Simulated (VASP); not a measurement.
# Self-consistent run: which k mesh is enough?

VASP 6.6.1, self-consistent run with PBEsol. Wanted: energy within 2 meV/atom; forces within 0.01 eV/Å.

For each material the setting was tightened step by step while the others stayed fixed. A value counts as enough if it and every tighter one keep the quantity within half of the tolerance of the tightest run.

| Material | Energy: mesh (spacing, 1/Å) | Forces: mesh (spacing, 1/Å) |
|---|---|---|
| CuZn (P4mm) | > 15 × 15 × 15 (< 0.14) | 5 × 5 × 5 (0.43) |
| HfS₂ (P3m1) | 9 × 9 × 5 (0.22) | 9 × 9 × 5 (0.22) |
| CdS (I4mm) | 9 × 9 × 9 (0.22) | 4 × 4 × 4 (0.50) |
| InP (Imm2) | 8 × 8 × 8 (0.23) | 5 × 5 × 5 (0.37) |
| MgTe (P3m1) | 6 × 6 × 3 (0.29) | 3 × 3 × 2 (0.54) |
| TlCl (P4mm) | 5 × 5 × 5 (0.33) | 3 × 3 × 3 (0.55) |

A ≤ means that even the loosest run tried was enough; a > means that the value before the tightest run was still off, so the need isn't settled.

The spacing is the largest over the three reciprocal axes, with the factor 2π.

In 5 of the 6 materials the energy asks for a tighter value than the forces, and in 1 both need the same.

Wall times: PBEsol relaxation (5 runs, 2 to 4 atoms), 6 to 34 min each on one MPI rank; PBEsol relaxation with spin-orbit coupling (2 atoms), 67 min on 2 MPI ranks. They ran on various AMD EPYC and Intel Xeon processors. The times give a sense of scale, and aren't a controlled comparison. The hosts were shared with other jobs.
